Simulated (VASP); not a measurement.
CsCaF3:

```
Cs Ca F
1.0
     4.52053    0.00000    0.00000
     0.00000    4.52053    0.00000
     0.00000    0.00000    4.52053
Cs Ca F
1 1 3
Direct
  0.00000 0.00000 0.00000
  0.50000 0.50000 0.50000
  0.50000 0.50000 0.00000
  0.50000 0.00000 0.50000
  0.00000 0.50000 0.50000
```

The cell comes from a database or a generator and needn't be the stable form of this composition.

Base run:

| Quantity | Value |
| --- | --- |
| Program | VASP 6.6.1 |
| Functional | BLYP |
| Potentials or basis | VASP PAW PBE potentials, release 64 (Cs_sv, Ca_sv, F) |
| Cutoff | 520 eV |
| k mesh | 6 × 6 × 6 |
| Occupations | fermi-dirac, width 0.05 eV |
| Spin | no spin polarisation |

Its results: band gap on the k mesh 7.32 eV, indirect (least direct gap 7.34 eV).

Question: The run is repeated on the same cell with these changes: functional from BLYP to revPBE; further incar settings from ALGO = Normal; EDIFF = 1e-06; NBANDS = 28 to ALGO = Normal; EDIFF = 1e-07. What comes out?

Answer: Band gap on the k mesh 7.39 eV, indirect (least direct gap 7.43 eV).

Caveats: spin-orbit coupling is left out, which moves the levels of the heavy elements.

Wall time of the runs with 5 atoms in the input: revPBE band structure, 41 s; BLYP band structure, 78 s. They ran on one MPI rank of Intel Xeon 6975P-C (Granite Rapids). Launch command: `mpirun -np 1 vasp_std > vasp.out`. This isn't a like-for-like benchmark. The hosts were shared, so the times are rough.
